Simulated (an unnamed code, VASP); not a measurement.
# ZrO2: VASP beside the unnamed code

```
Zr O
1.0
     5.28340    0.00000    0.00000
     0.00000    5.07467    0.00000
     0.00000    0.00000    5.10111
Zr O
4 8
Cartesian
  0.1635 3.7230 3.8215
  2.8052 1.3516 3.8215
  5.1199 1.3516 1.2710
  2.4782 3.7230 1.2710
  1.2072 2.3569 2.5589
  1.9271 4.7372 3.0872
  4.5688 0.3374 3.0872
  3.8489 2.7178 2.5589
  0.7146 4.7372 0.5367
  4.0762 2.7178 0.0084
  3.3563 0.3374 0.5367
  1.4345 2.3569 0.0084
```

Alike in both runs: functional PBEsol; k mesh 4 × 6 × 6; occupations gaussian, width 0.02 eV; no spin polarisation.

The unnamed code relaxed the structure, and its values are those at the end. VASP's run is a single point on that final structure, the one shown.

```csv
,VASP,unnamed code
version,VASP 6.6.1,unnamed code
potentials or method,"VASP PAW PBE potentials, release 64 (Zr_sv, O)","scalar-relativistic, plane waves, PAW"
plane-wave cutoff (eV),520,420
valence electrons in the cell,96,96
```

VASP gave:

- gap on the k mesh at the Fermi level (eV): 3.83
- least direct gap on the mesh (eV): 3.96
- pressure (GPa): -2.7
- rms of the force components (eV/Å): 0.011

Q: Which values does the unnamed code return?

A: gap on the k mesh at the Fermi level (eV): 3.84; least direct gap on the mesh (eV): 3.97; pressure (GPa): -3.2; rms of the force components (eV/Å): 0.000.

The unnamed code warned: «pseudo_functional_mismatch».

Caveats: the PAW data sets were made with another functional, which shifts forces and pressure a little (VASP). A k mesh can miss the band edges.

Time and hardware:

|  | VASP | unnamed code |
| --- | --- | --- |
| wall time | not given | 14 s |
| run on | 1 core | 8 threads |
| processor | Intel Xeon 6975P-C (Granite Rapids) | Intel Xeon 6975P-C (Granite Rapids) |
| launch command | `mpirun -np 1 vasp_std > vasp.out` | `dft run input.yaml --threads 8 --pin off --max-ram 22528MiB --backend cpu --events-out ev --progress --plain --runs-dir out` |

Each time is that of a single run on a shared host, so it is rough. The unnamed code's time covers its whole relaxation, of 6 steps. The unnamed code was a development build.
